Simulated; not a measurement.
**Si: Al on a Si site**

The calculation used DFT PBE, scalar-relativistic, plane waves, PAW. Settings: 420 eV cutoff, 2×2×2 k-mesh, shifted by half a step, Gaussian smearing of 0.02 eV, collinear spin in charge 0 alone.

Host crystal, relaxed:

```
Si
1.0
     3.85128    0.00000    0.00000
    -1.92564    3.33531    0.00000
     0.00000    0.00000    6.36502
Si
4
Direct
  0.33333 0.66667 0.06293
  0.66667 0.33333 0.56293
  0.33333 0.66667 0.43707
  0.66667 0.33333 0.93707
```

Supercell of 36 atoms, rows in host cell vectors: -1 1 -1; 2 1 -1; -1 -2 -1. Atoms relax at the host's cell from a start displaced at random by 0.05 Å near the defect, so other minima may exist. The cell is small, so energies carry finite-size errors of tenths of an eV. The host's Kohn–Sham gap is 0.45 eV.

Starting moments were lost in some runs.

Defect: Al on a Si site, charge 0.

Command:

```bash
dft run input.yaml --threads 4 --pin off --max-ram 10240MiB --backend cpu --events-out ev --progress --plain --runs-dir out
```

The input:

```yaml
crystal:
  lattice:
    - [-5.7769209523, 3.3353068668, -6.3650227274]
    - [5.7769209522, 3.3353068669, -6.3650227274]
    - [1.0e-10, -6.6706137337, -6.3650227274]
  atoms:
    - { symbol: Al, position: [0.4168891828, 0.0867318441, 0.4297443818], spin: 0.2 }
    - { symbol: Si, position: [0.7568007977, 0.090134131, 0.090134131] }
    - { symbol: Si, position: [0.090134131, 0.4234674644, 0.4234674644] }
    - { symbol: Si, position: [0.7568007977, 0.7568007977, 0.4234674644] }
    - { symbol: Si, position: [0.4234674644, 0.4234674644, 0.090134131] }
    - { symbol: Si, position: [0.090134131, 0.090134131, 0.7568007977] }
    - { symbol: Si, position: [0.7568007977, 0.4234674644, 0.7568007977] }
    - { symbol: Si, position: [0.090134131, 0.7568007977, 0.090134131] }
    - { symbol: Si, position: [0.4234674644, 0.7568007977, 0.7568007977] }
    - { symbol: Si, position: [0.0345785755, 0.0345785755, 0.3679119088] }
    - { symbol: Si, position: [0.3679119088, 0.0345785755, 0.0345785755] }
    - { symbol: Si, position: [0.7012452421, 0.3679119088, 0.3679119088] }
    - { symbol: Si, position: [0.3679119088, 0.7012452421, 0.3679119088] }
    - { symbol: Si, position: [0.0345785755, 0.3679119088, 0.0345785755] }
    - { symbol: Si, position: [0.7012452421, 0.0345785755, 0.7012452421] }
    - { symbol: Si, position: [0.3679119088, 0.3679119088, 0.7012452421] }
    - { symbol: Si, position: [0.7012452421, 0.7012452421, 0.0345785755] }
    - { symbol: Si, position: [0.0345785755, 0.7012452421, 0.7012452421] }
    - { symbol: Si, position: [0.296532787, 0.9666567969, 0.2978770479], spin: 0.2 }
    - { symbol: Si, position: [0.6320880912, 0.9654214245, 0.9654214245] }
    - { symbol: Si, position: [0.9654214245, 0.2987547579, 0.2987547579] }
    - { symbol: Si, position: [0.6320880912, 0.6320880912, 0.2987547579] }
    - { symbol: Si, position: [0.2987547579, 0.2987547579, 0.9654214245] }
    - { symbol: Si, position: [0.9654214245, 0.9654214245, 0.6320880912] }
    - { symbol: Si, position: [0.6320880912, 0.2987547579, 0.6320880912] }
    - { symbol: Si, position: [0.9654214245, 0.6320880912, 0.9654214245] }
    - { symbol: Si, position: [0.2987547579, 0.6320880912, 0.6320880912] }
    - { symbol: Si, position: [0.909865869, 0.909865869, 0.2431992023] }
    - { symbol: Si, position: [0.2431992023, 0.909865869, 0.909865869] }
    - { symbol: Si, position: [0.5728996768, 0.2445835085, 0.251284922], spin: 0.2 }
    - { symbol: Si, position: [0.2431992023, 0.5765325356, 0.2431992023] }
    - { symbol: Si, position: [0.909865869, 0.2431992023, 0.909865869] }
    - { symbol: Si, position: [0.5727152472, 0.9040414124, 0.5771144627], spin: 0.2 }
    - { symbol: Si, position: [0.2484527332, 0.2391754993, 0.5753307495], spin: 0.2 }
    - { symbol: Si, position: [0.5765325356, 0.5765325356, 0.909865869] }
    - { symbol: Si, position: [0.909865869, 0.5765325356, 0.5765325356] }
  host:
    lattice:
      - [3.8512806348, 0.0, 0.0]
      - [-1.9256403174, 3.3353068669, 0.0]
      - [0.0, 0.0, 6.3650227274]
    atoms:
      - { symbol: Si, position: [0.3333333333, 0.6666666667, 0.0629309403] }
      - { symbol: Si, position: [0.6666666667, 0.3333333333, 0.5629309403] }
      - { symbol: Si, position: [0.3333333333, 0.6666666667, 0.4370690597] }
      - { symbol: Si, position: [0.6666666667, 0.3333333333, 0.9370690597] }
basis:
  ecutwfc: 420
  xc_grid: 2
kpoints:
  mp_grid: { grid: [2, 2, 2], shift: [0.5, 0.5, 0.5] }
hamiltonian:
  xc: pbe
scf:
  occupations: { method: gaussian, width: 0.02 }
output:
  forces: true
  stress: false
  eigenvalues: true
  populations: true
  charged_corrections:
    defect_position: [0.42346746, 0.09013413, 0.42346746]
    epsilon: [[12.6179, 0.0, 0.0], [0.0, 12.6179, 0.0], [0.0, 0.0, 13.7065]]
  write_density: true
  write_potential: true
  elf: true
  volumetric_format: npy
magnetization:
  spin_polarized: true
relax:
  adjacent_minimum: "off"
  f_tol: 0.025
  max_steps: 45
```

From the output:

```
Warning: RAYON_NUM_THREADS=4 ignored (pool sized by the plan → 4); use --threads N
Crystal: 36 atoms, lattice volume = 735.840 Å³
Basis set: ecut = 420 eV, 14403 PW (Γ), exchange–correlation on 128×128×128 points (8 copies of the dense FFT grid, shifted against one another)
Bands: 108, of which v1, the nominal top of the filled ones, is band 72 counted from 1 (71 counted from 0)
Symmetry: 1 space group operations
Space group: P1 (ITA 1), of the structure as read, at distance tolerance 9.0e-5 Å
k-points: 4 of 8 (time reversal used)
relax step   1: F+E_penalty+E_count = -22789.10503827 eV  Δ(F+E_penalty+E_count) = +0.000e0 eV  max|allowed force component| = 1.727e0 eV/Å  Δτ_max = 0.0000 Å
relax step   2: F+E_penalty+E_count = -22789.36996779 eV  Δ(F+E_penalty+E_count) = -2.649e-1 eV  max|allowed force component| = 4.421e-1 eV/Å  Δτ_max = 0.0896 Å
relax step   3: F+E_penalty+E_count = -22789.39189071 eV  Δ(F+E_penalty+E_count) = -2.192e-2 eV  max|allowed force component| = 3.800e-2 eV/Å  Δτ_max = 0.0319 Å
relax step   4: F+E_penalty+E_count = -22789.39211198 eV  Δ(F+E_penalty+E_count) = -2.213e-4 eV  max|allowed force component| = 1.892e-3 eV/Å  Δτ_max = 0.0042 Å
SCF converged after 5 iterations
Free energy (F): -22789.392112 eV
E sigma→0 (E₀):  -22789.392112 eV
Fermi energy:    5.959862 eV
```

The relaxation gained 0.29 eV in 4 steps. It took 110 s on 4 threads of Arm Neoverse V2, on a shared host, peak memory 1.9 GiB.